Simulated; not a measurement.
Runs of the program on Ti2GeC. It takes space group P6_3/mmc (No. 194, hexagonal). The conventional cell has a = 3.087 Å, b = 3.087 Å, c = 12.916 Å, α = 90.00°, β = 90.00°, γ = 120.00°. Ge (site symmetry -6m2) is surrounded by 6 Ti at 2.74 Å and 6 Ge at 3.09 Å. Ti (site symmetry 3m) is surrounded by 3 C at 2.12 Å. C (site symmetry -3m) has 6 Ti at 2.12 Å as nearest neighbours. The cell is a database's computed one.

```csv
task,level,cell,k mesh,cutoff (eV),points for each segment of the path,gap on the mesh (eV),pressure (GPa),relaxed volume (Å³/atom),largest force (eV/Å)
band structure,r2SCAN,as given,10 × 10 × 2,500,10,none,-0.4,-,0.14
relaxation of cell and atoms,PBEsol,relaxed,10 × 10 × 2,420,-,none,0.0,(a),-
band structure,LDA,as given,10 × 10 × 2,420,10,none,-8.7,-,0.40
band structure,HSE06,as given,8 × 8 × 2,420,4,none,-,-,0.21
relaxation of cell and atoms,LDA,relaxed,10 × 10 × 2,420,-,none,0.0,(b),-
```

Alike in all rows: potentials or basis built-in PAW; no spin polarisation; smearing fermi-dirac 0.05 eV.

Problem. Estimate the missing entries.

Solution. (a) 13.02; (b) 12.69.

Caveats: the PAW data sets come from PBE, with cores solved anew for the run's functional, which leaves a small shift of forces and pressure; the plane-wave basis is chosen anew once the cell has moved, so the energies of steps on either side of that aren't comparable (some runs).

A k mesh can miss the band edges, and the runs leave out spin-orbit coupling on Ge.

A gap of «none» marks a metal or a gap under the smearing width.

Not every run made on this cell is shown here.

Wall time of the runs with 8 atoms in the input: PBEsol cell relaxation, 12 s on 4 threads; LDA band structure, 17 s on 4 threads; r2SCAN band structure, 27 s on 4 threads; LDA cell relaxation, 44 s on 4 threads; HSE06 band structure, 5 min on one NVIDIA H100 GPU, with 2 threads. They ran on 2 to 4 threads of various AMD EPYC and Intel Xeon processors, plus one NVIDIA H100 GPU for one of the runs. The times give a sense of scale, and aren't a controlled comparison. The hosts were shared, and the program was a development build.
